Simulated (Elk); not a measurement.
## Re: the change of interstitial charge with volume per atom

Results calculated with Elk 11.2.3 patched, not measured. All-electron APW+lo DFT of a crystal at fixed atoms; charges and moments inside the muffin-tin spheres and between them, moments signed along the start.

Cell of the first row (space group R-3m, No. 166):
```
cell vectors (Å)
   1.3557     0.7827     6.5619
  -1.3557     0.7827     6.5619
   0.0000    -1.5654     6.5619
atoms (fractions of the cell vectors)
Re  0.00000  0.00000  0.00000
Re  0.22217  0.22217  0.22217
Re  0.77783  0.77783  0.77783
```

Settings of every row: method all-electron APW+lo; functional PBE; relativity scalar; k mesh 12x12x12; filling fermi-dirac; smearing width 0.0272 eV; radius times cutoff 8; density cutoff 16 1/bohr; wave l max 10; potential l max 7; inner l max 3; radial mesh scale 2; empty states per atom 8; radial step 4; loop limit 120; point nuclei yes; added local orbitals none.

Atom:
| element | start moment (sign of the seed field) | sphere radius (Å) |
| --- | --- | --- |
| Re | 0 | 1.2647 |
| Re | 0 | 1.2647 |
| Re | 0 | 1.2647 |

Limits: no spin-orbit coupling on heavy atoms; the cell comes from a prototype or a list of computed structures and needn't be the stable phase.

| row | volume per atom (Å³) | interstitial charge (electrons) |
| --- | --- | --- |
| 1 | 13.925 | 6.0921 |
| 2 | 14.222 | ? |
| 3 | 14.518 | 6.4046 |
| 4 | 14.666 | 6.4766 |
| 5 | 14.814 | 6.5464 |
| 6 | 14.962 | 6.6140 |
| 7 | 15.11 | 6.6794 |
| 8 | 15.407 | 6.8044 |
| 9 | 15.703 | 6.9217 |

Question: what interstitial charge should row 2 give?

Worked fit of interstitial charge. Take t = volume per atom − 15, in Å³. The shown rows have t = -1.075, -0.482, -0.334, -0.186, -0.038, 0.11, 0.407, 0.703. Least squares give interstitial charge = 6.63127 + 0.447453 × t − 0.050049 × t² electrons; a straight line predicts inner rows, each left out in turn, worse (root mean square 0.012 against 0.0006 electrons). The rows lie off it by -0.0003, 0.0006, 0.0004, 0.0001, -0.0002, -0.0005, -0.0007, 0.0006 (root mean square 0.00047 electrons), a smooth pattern that one more power would take up: the form is only approximate. The withheld row has t = -0.778, so the fit gives 6.63127 + 0.447453 × (-0.778) − 0.050049 × (-0.778)² = 6.2529 electrons.

The calculation gave 6.2536 electrons. The fit lies 0.0007 electrons (0.084 % of the column's range) below it; its largest miss of a shown row is 0.0007 electrons.

Time and hardware: 9 timed runs behind this (inputs of 3 atoms) took 5.1 to 14 min of wall time each (median 9.8 min), on one thread of Arm Neoverse N1 or Arm Neoverse V2. Launch command: `OMP_NUM_THREADS=1 elk`. The hosts were shared with other jobs, which can slow a run.
